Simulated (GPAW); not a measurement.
# SnO (P4/nmm) in GPAW: notebook

The runs below take SnO through equation of state, band structure, with r2SCAN, PBEsol.

Program: GPAW 26.7.0. These are calculated values, not measurements. Logs are shortened: lines on timing, memory, paths and dates and some standing lists are left out, and cuts for length are marked. The log counts tension as positive stress, the text compression.

## (1) The structure

The structure is tetragonal, space group P4/nmm (No. 129). The conventional cell has a = 3.814 Å, b = 3.814 Å, c = 4.887 Å, α = 90.00°, β = 90.00°, γ = 90.00°. Sn (site symmetry 4mm) has 4 O at 2.23 Å as nearest neighbours. O (site symmetry -4m2) has 4 Sn at 2.23 Å as nearest neighbours.

The cell is a database's computed one.

## (2) Equation of state, r2SCAN

run.py

```python
from ase import Atoms
from ase.eos import EquationOfState
from ase.io import Trajectory
from ase.units import GPa
from ase.parallel import parprint
from gpaw import GPAW, PW

atoms = Atoms(['Sn', 'Sn', 'O', 'O'],
              cell=[[3.81369522, 0.0, 0.0],
                    [0.0, 3.81369522, 0.0],
                    [0.0, 0.0, 4.8869133]],
              scaled_positions=[[0.5, 0.0, 0.76462614],
                                [0.0, 0.5, 0.23537386],
                                [0.0, 0.0, 0.0],
                                [0.5, 0.5, 0.0]],
              pbc=True)

traj = Trajectory('eos.traj', 'w')
volumes, energies = [], []
for x in [0.94, 0.96, 0.98, 1.0, 1.02, 1.04, 1.06]:
    a = atoms.copy()
    a.set_cell(atoms.cell * x**(1 / 3), scale_atoms=True)
    calc = GPAW(mode=PW(800),
                xc='MGGA_X_R2SCAN+MGGA_C_R2SCAN',
                kpts={'size': (6, 6, 5), 'gamma': True},
                occupations={'name': 'fermi-dirac', 'width': 0.05},
                nbands=33,
                convergence={'density': 1e-05, 'energy': 1e-05},
                maxiter=150,
                txt=f'eos-{x:.2f}.txt')
    a.calc = calc
    energies.append(a.get_potential_energy(force_consistent=True))
    volumes.append(a.get_volume())
    p = -a.get_stress()[:3].mean() / GPa
    calc.write(f'eos-{x:.2f}.gpw')
    traj.write(a)
    parprint(f'{x:.2f} {volumes[-1]:10.4f} A^3 {energies[-1]:14.6f} eV {p:9.3f} GPa', flush=True)

v0, e0, B = EquationOfState(volumes, energies, eos='birchmurnaghan').fit()
parprint(f'V0 = {v0:.4f} A^3, E0 = {e0:.6f} eV, B0 = {B / GPa:.2f} GPa')
```

Potentials or basis: GPAW PAW data sets (gpaw-data 1.2.1), pw.

Command:

```
> OMP_NUM_THREADS=1 mpirun -n 4 gpaw python run.py
```

Log:

```text
__  _  _
 | _ |_)|_||  |
 |__||  | ||/\| - 26.7.0

Input parameters:
  mode=PW(ecut=800.0),
  convergence={'density': 1e-05, 'energy': 1e-05},
  kpts=MonkhorstPack(size=(6, 6, 5), gamma=True),
  maxiter=150,
  nbands=33,
  occupations=Occupations(name='fermi-dirac', width=0.05),
  xc=XC(name='MGGA_X_R2SCAN+MGGA_C_R2SCAN')

Diagonalizing LCAO Hamiltonian
Converting LCAO to pw mode
   .--------.
  /|        |
 * |        |
 | | Sn     |
 | |        |
 | |        |
 |Sn--------.
 |/   O    /
 O--------*

Atoms  # Å, Bohr magnetons
|   | symbol |        x |        y |        z |    initial magnetic moments |
|---|--------|----------|----------|----------|-----------------------------|
| 0 |     Sn | 1.867921 | 0.000000 | 3.660382 | ( 0.0000,  0.0000,  0.0000) |
| 1 |     Sn | 0.000000 | 1.867921 | 1.126771 | ( 0.0000,  0.0000,  0.0000) |
| 2 |      O | 0.000000 | 0.000000 | 0.000000 | ( 0.0000,  0.0000,  0.0000) |
| 3 |      O | 1.867921 | 1.867921 | 0.000000 | ( 0.0000,  0.0000,  0.0000) |

Unit cell  # Å
| periodic |        x |        y |        z |  lengths |    angles |
|----------|----------|----------|----------|----------|-----------|
|      yes | 3.735843 | 0.000000 | 0.000000 | 3.735843 | 90.000000 |
|      yes | 0.000000 | 3.735843 | 0.000000 | 3.735843 | 90.000000 |
|      yes | 0.000000 | 0.000000 | 4.787152 | 4.787152 | 90.000000 |

Number of symmetries: 8
Symmetry operations  # r_c * U_cc + t_c -> r_c
|   | kind |            matrix            |
|---|------|------------------------------|
| 0 |  E   |  1, 0, 0,  0, 1, 0,  0, 0, 1 |
| 1 |  σ   |  1, 0, 0,  0,-1, 0,  0, 0, 1 |
| 2 |  C2  |  0, 1, 0,  1, 0, 0,  0, 0,-1 |
| 3 |  S4  |  0, 1, 0, -1, 0, 0,  0, 0,-1 |
| 4 |  S4  |  0,-1, 0,  1, 0, 0,  0, 0,-1 |
| 5 |  C2  |  0,-1, 0, -1, 0, 0,  0, 0,-1 |
| 6 |  σ   | -1, 0, 0,  0, 1, 0,  0, 0, 1 |
| 7 |  C2  | -1, 0, 0,  0,-1, 0,  0, 0, 1 |

BZ-sampling:
  Number of BZ points: 180
  Number of IBZ points: 30

  Monkhorst-Pack size: [6, 6, 5]
  Monkhorst-Pack shift: [0.08333333333333333, 0.08333333333333333, 0.0]

K-points  # in reciprocal-cell coordinates
|     |                                coordinates |     weight |
|-----|--------------------------------------------|------------|
|   0 | (  0.00000000,   0.00000000,   0.00000000) | 0.00555556 |
|   1 | (  0.00000000,   0.00000000,   0.20000000) | 0.01111111 |
|   2 | (  0.00000000,   0.00000000,   0.40000000) | 0.01111111 |
|   3 | (  0.16666667,   0.00000000,   0.00000000) | 0.02222222 |
|   4 | (  0.16666667,   0.00000000,   0.20000000) | 0.04444444 |
|   5 | (  0.16666667,   0.00000000,   0.40000000) | 0.04444444 |
|   6 | (  0.16666667,   0.16666667,   0.00000000) | 0.02222222 |
|   7 | (  0.16666667,   0.16666667,   0.20000000) | 0.04444444 |
|   8 | (  0.16666667,   0.16666667,   0.40000000) | 0.04444444 |
|   9 | (  0.33333333,   0.00000000,   0.00000000) | 0.02222222 |
| ... |                                            |            |
|  29 | (  0.50000000,   0.50000000,   0.40000000) | 0.01111111 |

Plane wave coefficients: 3462
Cutoff: 800.0 eV

Spin-components: 1 (collinear spins)
Bands:           33
Projectors:      22
Spin-degeneracy: 2
Datatype:        complex128

Parallelization:
  kpt:    4
  domain: 1
  band:   1

Density:
  Valence electrons: 40.0
  Components: 1
  Grid points: [25 25 32]
  Charge: 0.0  # |e|

Potential:
  Grid points: [25 25 32]

species:
  Sn:
    name:    Tin
    Z:       50.0
    valence: 14
    core:    36
    charge:  0.0  # [|e|]
    compensation charges:
      type: gauss
      rc: 0.38  # [Å]
      lmax: 2
    cutoffs:
      filter: 2.23  # [Å]
      core: 2.35  # [Å]
    projectors
    | kind |    occ | energy [eV] | rcut [Å] |
    |------|--------|-------------|----------|
    |   5s |  2.000 |     -10.538 |    1.201 |
    |   5p |  2.000 |      -3.696 |    1.270 |
    |   4d | 10.000 |     -25.845 |    1.185 |
    |    s |        |      16.674 |    1.201 |
    |    p |        |      23.515 |    1.270 |
    |    d |        |       1.367 |    1.185 |

    Using partial waves for Sn as LCAO basis

  O:
    name:    Oxygen
    Z:       8.0
    valence: 6
    core:    2
    charge:  0.0  # [|e|]
    compensation charges:
      type: gauss
      rc: 0.21  # [Å]
      lmax: 2
    cutoffs:
      filter: 1.17  # [Å]
      core: 0.83  # [Å]
    projectors
    | kind |    occ | energy [eV] | rcut [Å] |
    |------|--------|-------------|----------|
    |   2s |  2.000 |     -23.961 |    0.688 |
    |   2p |  4.000 |      -9.029 |    0.598 |
    |    s |        |       3.251 |    0.688 |
    |    p |        |      18.182 |    0.598 |
    |    d |        |       0.000 |    0.619 |

    Using partial waves for O as LCAO basis

Reference energy: -340103.091216  # eV

eigensolver:
  PPCG
  Converge bands: occupied
  niter=2

density mixing:
  MSR1-Mixer
  Pratt-step length: 0.05
  Maximum mixing coefficient: 0.75
  Old densities: 10
  SVD Regularization: 0.005
  Good broyden scale: 1.0
  Trust region scale: 1.0
  Backstep threshold: 4.0
  History deletion threshold: 6.0
  Fourier metric: weight=20.0, sigma=0.015

occupation numbers:
  Fermi-Dirac:
    width: 0.0500  # eV

poisson solver:
  ecut: 6400.0  # eV

xc functional:
  name: MGGA_X_R2SCAN+MGGA_C_R2SCAN with 2 nearest neighbor stencil

convergence criteria:
- Maximum integral of absolute [dens]ity change: 1e-05 electrons / valence electron
- Maximum [total energy] change in last 3 cyles: 1e-05 eV / valence electron
- Maximum integral of absolute [eigenst]ate change: 4e-08 eV^2 / valence electron
maximum number of iterations: 150

SCF iterations
|iter     | |      energy | eigst |  dens |
|---------|-|-------------|-------|-------|
|iter:   1| |  -67.101619 | +0.16 |       |
|iter:   2| |  -57.082291 | -1.11 | -1.02 |
|iter:   3| |  -55.199660 | -0.64 | -1.05 |
|iter:   4| |  -55.259779 | -2.33 | -1.58 |
|iter:   5| |  -55.282978 | -3.00 | -1.81 |
|iter:   6| |  -55.282502 | -3.91 | -2.72 |
|iter:   7| |  -55.282593 | -5.11 | -3.23 |
|iter:   8| |  -55.282612c| -5.69 | -3.45 |
|iter:   9| |  -55.282612c| -7.28 | -4.23 |
|iter:  10| |  -55.282612c| -7.62c| -4.84 |
|iter:  11| |  -55.282612c| -8.20c| -5.47c|

Converged in 11 steps
Energy contributions relative to reference atoms: (reference = -340103.091216)

Energy contributions:
  Kinetic:          53.143181
  Coulomb:         -47.836656
  Zero:             -0.153528
  External:          0.000000
  Xc:              -60.434800
  Entropy:          -0.001616
  Spinorbit:         0.000000
  ----------------------------
  Free energy:     -55.283421
  Extrapolated:    -55.282612

dipole moment: (-22.964010, -22.964010, -26.893006)  # |e|*Ang

Fermi level: 7.611
Eigenvalues  # (at kpt = [0.000, 0.000, 0.000])
| band index |      eig [eV] | occ [0-2] |
|------------|---------------|-----------|
|          0 |       -15.807 |     2.000 |
|        ... |               |           |
|         11 |       -11.574 |     2.000 |
|         12 |        -0.941 |     2.000 |
|         13 |         0.218 |     2.000 |
|         14 |         0.218 |     2.000 |
|         15 |         0.332 |     2.000 |
|         16 |         3.229 |     2.000 |
[... 8 lines left out ...]
|         25 |        13.681 |     0.000 |
|         26 |        14.672 |     0.000 |
|        ... |               |           |
|         32 |        24.516 |     0.000 |

No gap
No difference between direct/indirect transitions

Stress tensor  # eV/Ang^3
|         x |         y |         z |
|-----------|-----------|-----------|
| -0.040000 |  0.000000 |  0.000000 |
|  0.000000 | -0.040000 |  0.000000 |
|  0.000000 |  0.000000 | -0.032315 |

# Writing to eos-0.94.gpw (mode='')
```

Wall time 6.5 min (4 MPI ranks of Arm Neoverse V1, shared host); peak memory 0.86 GiB.

What came out:

```yaml
Equilibrium_volume: "17.66 Å³/atom (rough: see the caveat)"
Bulk_modulus_at_fixed_shape_and_positions: 97 GPa (rough)
```

Energy against volume, from the lowest point:
```
volume (Å³/atom)  energy (meV/atom)
          16.703              17.30
          17.058               6.54
          17.414               0.94
          17.769               0.00
          18.125               3.41
          18.480              10.49
          18.835              20.99
```

Caveat: the cell was scaled at fixed shape and fractional positions, which overstates the stiffness of a crystal with free parameters, most of all of layers and chains; the PAW data sets were made with another functional, which shifts forces and pressure a little.

## (3) Band structure, PBEsol

run.py

```python
from ase import Atoms
from ase.dft.bandgap import bandgap
from ase.io import write
from ase.units import GPa
from gpaw import GPAW, PW, setup_paths

setup_paths.insert(0, '.')

atoms = Atoms(['Sn', 'Sn', 'O', 'O'],
              cell=[[3.81369522, 0.0, 0.0],
                    [0.0, 3.81369522, 0.0],
                    [0.0, 0.0, 4.8869133]],
              scaled_positions=[[0.5, 0.0, 0.76462614],
                                [0.0, 0.5, 0.23537386],
                                [0.0, 0.0, 0.0],
                                [0.5, 0.5, 0.0]],
              pbc=True)

calc = GPAW(mode=PW(800),
            xc='PBEsol',
            kpts={'size': (7, 7, 6), 'gamma': True},
            occupations={'name': 'fermi-dirac', 'width': 0.05},
            nbands=33,
            convergence={'density': 1e-05, 'energy': 1e-05},
            maxiter=150,
            txt='gpaw.txt')
atoms.calc = calc
energy = atoms.get_potential_energy()
forces = atoms.get_forces()
stress = atoms.get_stress()
calc.write('gs.gpw')
write('result.traj', atoms)
print(f'Energy: {energy:.6f} eV')
print('Forces (eV/A):')
print(forces.round(4))
print('Stress (GPa):', (stress / GPa).round(3))
print('Fermi level:', round(calc.get_fermi_level(), 4), 'eV')
print(f'Gap: {bandgap(calc)[0]:.4f} eV, direct: {bandgap(calc, direct=True)[0]:.4f} eV')

path = atoms.cell.bandpath('GXMGZRAZ,XR,MA', npoints=60, eps=1e-4)
bs_calc = calc.fixed_density(kpts=path, symmetry='off', nbands=50,
                             convergence={'bands': 'CBM+6.0', 'eigenstates': 1e-6}, txt='bands.txt')
bs = bs_calc.band_structure()
bs.write('bs.json')
print(f'Gap on the path: {bandgap(bs_calc)[0]:.4f} eV')
```

Potentials or basis: PAW data sets generated in the run's folder for this functional, pw.

Command:

```
> gpaw-setup -f PBEsol O Sn
> OMP_NUM_THREADS=1 python run.py
```

gpaw.txt:

```text
__  _  _
 | _ |_)|_||  |
 |__||  | ||/\| - 26.7.0

Input parameters:
  mode=PW(ecut=800.0),
  convergence={'density': 1e-05, 'energy': 1e-05},
  kpts=MonkhorstPack(size=(7, 7, 6), gamma=True),
  maxiter=150,
  nbands=33,
  occupations=Occupations(name='fermi-dirac', width=0.05),
  xc=XC(name='PBEsol')

Diagonalizing LCAO Hamiltonian
Converting LCAO to pw mode
   .--------.
  /|        |
 * |        |
 | | Sn     |
 | |        |
 | |        |
 |Sn--------.
 |/    O   /
 O--------*

Atoms  # Å, Bohr magnetons
|   | symbol |        x |        y |        z |    initial magnetic moments |
|---|--------|----------|----------|----------|-----------------------------|
| 0 |     Sn | 1.906848 | 0.000000 | 3.736662 | ( 0.0000,  0.0000,  0.0000) |
| 1 |     Sn | 0.000000 | 1.906848 | 1.150252 | ( 0.0000,  0.0000,  0.0000) |
| 2 |      O | 0.000000 | 0.000000 | 0.000000 | ( 0.0000,  0.0000,  0.0000) |
| 3 |      O | 1.906848 | 1.906848 | 0.000000 | ( 0.0000,  0.0000,  0.0000) |

Unit cell  # Å
| periodic |        x |        y |        z |  lengths |    angles |
|----------|----------|----------|----------|----------|-----------|
|      yes | 3.813695 | 0.000000 | 0.000000 | 3.813695 | 90.000000 |
|      yes | 0.000000 | 3.813695 | 0.000000 | 3.813695 | 90.000000 |
|      yes | 0.000000 | 0.000000 | 4.886913 | 4.886913 | 90.000000 |

Number of symmetries: 8
Symmetry operations  # r_c * U_cc + t_c -> r_c
|   | kind |            matrix            |
[... 140 lines left out ...]

SCF iterations
|iter     | |      energy | eigst |  dens |
|---------|-|-------------|-------|-------|
|iter:   1| |  -28.175747 | +0.13 |       |
|iter:   2| |  -27.208958 | -1.55 | -1.03 |
|iter:   3| |  -25.151864 | -1.05 | -1.09 |
|iter:   4| |  -25.120550 | -2.94 | -1.56 |
|iter:   5| |  -25.113292 | -3.16 | -1.80 |
|iter:   6| |  -25.113506 | -4.34 | -2.60 |
|iter:   7| |  -25.113548c| -5.74 | -3.25 |
|iter:   8| |  -25.113554c| -6.19 | -3.79 |
|iter:   9| |  -25.113551c| -6.71 | -4.08 |
|iter:  10| |  -25.113551c| -8.40c| -4.81 |
|iter:  11| |  -25.113551c| -8.68c| -5.24c|

Converged in 11 steps
Energy contributions relative to reference atoms: (reference = -339939.740564)

Energy contributions:
  Kinetic:          32.065297
  Coulomb:         -31.514634
  Zero:              0.197862
  External:          0.000000
  Xc:              -25.861879
  Entropy:          -0.000393
  Spinorbit:         0.000000
  ----------------------------
  Free energy:     -25.113748
  Extrapolated:    -25.113551

dipole moment: (-23.564100, -23.564100, -27.455784)  # |e|*Ang

Fermi level: 6.662
Eigenvalues  # (at kpt = [0.000, 0.000, 0.000])
| band index |      eig [eV] | occ [0-2] |
|------------|---------------|-----------|
|          0 |       -15.412 |     2.000 |
|        ... |               |           |
|         12 |        -1.208 |     2.000 |
|         13 |        -0.105 |     2.000 |
|         14 |         0.189 |     2.000 |
|         15 |         0.189 |     2.000 |
|         16 |         3.015 |     2.000 |
|         17 |         3.301 |     2.000 |
[... 8 lines left out ...]
|         26 |        13.232 |     0.000 |
|         27 |        13.636 |     0.000 |
|        ... |               |           |
|         32 |        21.959 |     0.000 |

Gap: 0.359 eV
Transition (v -> c):
  (s=0, k=0, n=19, [0.00, 0.00, 0.00]) -> (s=0, k=36, n=20, [0.43, 0.43, 0.00])
Direct/indirect transitions are different
Direct gap: 1.950 eV
Transition at: (s=0, k=1, n=19, [0.00, 0.00, 0.17])

Forces  # eV/Ang
|       x |       y |        z |
|---------|---------|----------|
| 0.00000 | 0.00000 | -0.02192 |  # Sn   0
| 0.00000 | 0.00000 |  0.02192 |  # Sn   1
| 0.00000 | 0.00000 |  0.00000 |  # O    2
| 0.00000 | 0.00000 |  0.00000 |  # O    3

Stress tensor  # eV/Ang^3
|        x |        y |        z |
|----------|----------|----------|
| 0.008164 | 0.000000 | 0.000000 |
| 0.000000 | 0.008164 | 0.000000 |
| 0.000000 | 0.000000 | 0.006903 |

# Writing to gs.gpw (mode='')
```

It took 66 s on 1 thread of AMD EPYC 9R45 (Zen 5), shared host; peak memory 0.54 GiB.

What came out:

```yaml
Free_energy: -25.1137 eV
Pressure: -1.2 GPa
Largest_force: 0.022 eV/Å
Band_gap_on_the_k_mesh: 0.36 eV, indirect (least direct gap 1.95 eV)
Band_gap_along_the_path: 0.12 eV, indirect (least direct gap 1.93 eV)
```

Forces in eV/Å, atoms in the order of the input:
```
Sn   0.000  0.000 -0.022
Sn   0.000  0.000  0.022
O    0.000  0.000  0.000
O    0.000  0.000  0.000
```

Stress tensor (GPa, compression positive):
```
-1.31  0.00  0.00
 0.00 -1.31  0.00
 0.00  0.00 -1.11
```

Levels at the corners of the path, in eV from the valence-band top:
```csv
point,band 16,band 17,band 18,band 19,band 20,band 21,band 22,band 23,band 24,band 25
Γ,-6.30,-3.48,-3.19,-3.19,-0.01,1.97,4.15,4.73,4.73,5.58
X,-5.03,-4.87,-4.87,-2.66,-2.66,3.10,3.10,5.83,5.83,5.89
M,-5.16,-2.52,-2.52,-1.85,-1.85,0.12,0.12,4.37,4.37,7.09
Γ,-6.30,-3.48,-3.19,-3.19,-0.01,1.97,4.15,4.73,4.73,5.58
Z,-3.54,-3.21,-3.21,-3.20,-2.20,1.56,2.98,2.98,3.65,7.72
R,-5.48,-4.84,-4.84,-1.72,-1.72,2.49,2.49,5.42,5.42,6.54
A,-5.59,-2.62,-2.62,-2.52,-2.52,2.37,2.37,3.89,3.89,5.51
Z,-3.54,-3.21,-3.21,-3.20,-2.20,1.56,2.98,2.98,3.65,7.72
X,-5.03,-4.87,-4.87,-2.66,-2.66,3.10,3.10,5.83,5.83,5.89
R,-5.48,-4.84,-4.84,-1.72,-1.72,2.49,2.49,5.42,5.42,6.54
M,-5.16,-2.52,-2.52,-1.85,-1.85,0.12,0.12,4.37,4.37,7.09
A,-5.59,-2.62,-2.62,-2.52,-2.52,2.37,2.37,3.89,3.89,5.51
```

Caveat: spin-orbit coupling is left out, which moves the levels of the heavy elements; the mesh misses the band edges, which the band path finds closer together. Expect the measured gap to be larger: semilocal functionals such as PBEsol lack the derivative discontinuity.

[end of part 1 of 2]
